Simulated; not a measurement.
# LiAl6As6: the cost of one run

Method: DFT PBE, scalar-relativistic, plane waves, PAW.

2 further runs of the same task are left out: 1 that didn't finish, 1 set aside as unsound or not needed.

**1. The system as given**

It takes space group P6_3mc (No. 186, hexagonal). Conventional cell: a = 4.042 Å, b = 4.042 Å, c = 6.641 Å, α = 90.00°, β = 90.00°, γ = 120.00°. Al (site symmetry 3m) has 4 As at 2.48 to 2.49 Å as nearest neighbours. As (site symmetry 3m) has 4 Al at 2.48 to 2.49 Å as nearest neighbours.

Coordinates:

```cif
data_structure
_symmetry_space_group_name_H-M 'P6_3mc'
_symmetry_Int_Tables_number 186
_cell_length_a 4.0417
_cell_length_b 4.0417
_cell_length_c 6.6412
_cell_angle_alpha 90.000
_cell_angle_beta 90.000
_cell_angle_gamma 120.000
_cell_volume 93.95
loop_
_atom_site_label
_atom_site_type_symbol
_atom_site_symmetry_multiplicity
_atom_site_Wyckoff_symbol
_atom_site_fract_x
_atom_site_fract_y
_atom_site_fract_z
_atom_site_occupancy
Al1 Al 2 b 0.33333 0.66667 0.00070 1
As1 As 2 b 0.33333 0.66667 0.37530 1
```

It goes back to an entry of the Materials Project, which need not be the stable form.

This cell was relaxed beforehand with the same method: volume 23.49 Å³/atom, gap on the mesh 1.70 eV.

**2. Relaxing the first end**

The supercell's rows are 0 0 -1; 1 2 0; 1 -1 0 in vectors of the relaxed cell. Atom 13 is the Li that will move.

input.yaml

```yaml
crystal:
  lattice:
    - [0.0, 0.0, -6.6411715278]
    - [0.0, 7.0003498244, 0.0]
    - [6.0624807833, -3.5001749122, 0.0]
  atoms:
    - { symbol: Al, position: [0.9993048793, 0.3333333333, 1.0] }
    - { symbol: Al, position: [0.9993048793, 0.6666666667, 0.6666666667] }
    - { symbol: Al, position: [0.9993048793, 0.0, 0.3333333333] }
    - { symbol: Al, position: [0.4993048793, 0.3333333333, 0.3333333333] }
    - { symbol: Al, position: [0.4993048793, 0.6666666667, 1.0] }
    - { symbol: Al, position: [0.4993048793, 0.0, 0.6666666667] }
    - { symbol: As, position: [0.6246951207, 0.3333333333, 1.0] }
    - { symbol: As, position: [0.6246951207, 0.6666666667, 0.6666666667] }
    - { symbol: As, position: [0.6246951207, 0.0, 0.3333333333] }
    - { symbol: As, position: [0.1246951207, 0.3333333333, 0.3333333333] }
    - { symbol: As, position: [0.1246951207, 0.6666666667, 1.0] }
    - { symbol: As, position: [0.1246951207, 0.0, 0.6666666667] }
    - { symbol: Li, position: [0.5682816524, 0.0239581914, 0.030693537] }
total_charge: 1
basis:
  ecutwfc: 420
  xc_grid: 2
kpoints:
  mp_grid: { grid: [2, 3, 3], shift: [0.5, 0.0, 0.0] }
hamiltonian:
  xc: pbe
scf:
  occupations: { method: gaussian, width: 0.02 }
output:
  forces: true
  stress: false
  eigenvalues: true
  write_density: true
  write_potential: true
  elf: true
  volumetric_format: npy
relax:
  adjacent_minimum: "off"
  f_tol: 0.02
  max_steps: 60
```

Started as:

```console
$ dft run input.yaml --threads 4 --pin off --max-ram 8192MiB --backend cpu --events-out ev --progress --plain --runs-dir out
```

What time and memory should one allow on 4 threads of Arm Neoverse V2, shared host?

About 54 s, with a peak of 0.76 GiB.
